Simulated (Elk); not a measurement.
AlN:

```xyz
2
Lattice="0.0000 2.0345 2.0345 2.0345 0.0000 2.0345 2.0345 2.0345 0.0000" Properties=species:S:1:pos:R:3 pbc="T T T"
Al    2.0345    2.0345    2.0345
N     0.0000    0.0000    0.0000
```

Measurements of this composition are mostly on another form, of space group No. 186.

Base run:

```yaml
Program: Elk 11.2.3 (patched build)
Functional: LDA
Potentials_or_basis: APW+lo
rgkmax: 8
k_mesh: 11 × 11 × 11
Occupations: fermi-dirac, width 0.05 eV
Spin: no spin polarisation
```

Its results: band gap on the k mesh 4.42 eV, indirect (least direct gap 5.48 eV).

Q: The run is repeated on the same cell with these changes: functional from LDA to TB-mBJ. What comes out?

A: Band gap on the k mesh 6.11 eV, indirect (least direct gap 6.62 eV).

Caveats: the mesh misses the band edges, which the band path finds closer together; some core charge leaks from the spheres; this is a model potential without an energy functional, so only levels have meaning (some runs).

Wall-clock times with 2 atoms in the input: LDA band structure, 10 s; TB-mBJ band structure, 49 s. They ran on 2 threads of Arm Neoverse V2. Launch command: `OMP_NUM_THREADS=2 elk`. The times give a sense of scale, and aren't a controlled comparison. The hosts were shared with other jobs, which can slow a run.
